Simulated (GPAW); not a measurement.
Set up this calculation in GPAW 26.7.0, as an ASE script.

* Task: equation of state
* Functional: PBE
* Potentials or basis: GPAW PAW data sets (gpaw-data 1.2.1)
* Cutoff: 600 eV
* Basis: pw
* k mesh: 9 × 9 × 5
* Occupations: fermi-dirac, width 0.05 eV
* Spin: no spin polarisation
* Maxiter: 150
* Eos scales: [0.94, 0.96, 0.98, 1.0, 1.02, 1.04, 1.06]

The structure of TiSe2 lies in POSCAR:

```
TiSe2
1.0
    3.5360000000      0.0000000000      0.0000000000
   -1.7680000000      3.0622658278      0.0000000000
    0.0000000000      0.0000000000      6.0040000000
Se Ti
2 1
Direct
    0.6666666667      0.3333333333      0.7448000000
    0.3333333333      0.6666666667      0.2552000000
    0.0000000000      0.0000000000      0.0000000000
```

The input as run:

run.py

```python
from ase.eos import EquationOfState
from ase.io import Trajectory, read
from ase.units import GPa
from gpaw import GPAW, PW

atoms = read('POSCAR')

traj = Trajectory('eos.traj', 'w')
volumes, energies = [], []
for x in [0.94, 0.96, 0.98, 1.0, 1.02, 1.04, 1.06]:
    a = atoms.copy()
    a.set_cell(atoms.cell * x**(1 / 3), scale_atoms=True)
    calc = GPAW(mode=PW(600),
                xc='PBE',
                kpts={'size': (9, 9, 5), 'gamma': True},
                occupations={'name': 'fermi-dirac', 'width': 0.05},
                nbands=24,
                convergence={'density': 1e-05, 'energy': 1e-05},
                maxiter=150,
                txt=f'eos-{x:.2f}.txt')
    a.calc = calc
    energies.append(a.get_potential_energy(force_consistent=True))
    volumes.append(a.get_volume())
    p = -a.get_stress()[:3].mean() / GPa
    calc.write(f'eos-{x:.2f}.gpw')
    traj.write(a)
    print(f'{x:.2f} {volumes[-1]:10.4f} A^3 {energies[-1]:14.6f} eV {p:9.3f} GPa', flush=True)

v0, e0, B = EquationOfState(volumes, energies, eos='birchmurnaghan').fit()
print(f'V0 = {v0:.4f} A^3, E0 = {e0:.6f} eV, B0 = {B / GPa:.2f} GPa')
```

Potentials or basis: GPAW PAW data sets (gpaw-data 1.2.1), pw.

Run with:

```sh
$ OMP_NUM_THREADS=1 python run.py
```

It gave:

| Property | Result |
| --- | --- |
| Equilibrium volume | 22.11 Å³/atom |
| Bulk modulus at fixed shape and positions | 79 GPa |
| Pressure derivative of the bulk modulus | 4.1 |

Caveat: the cell was scaled at fixed shape and fractional positions, which overstates the stiffness of a crystal with free parameters, most of all of layers and chains; this functional lacks dispersion, which binds the layers, so the pressure and a relaxed spacing across them are unreliable.

It took 4.5 min on 1 thread of Arm Neoverse V2 (shared host), peak memory 0.38 GiB.
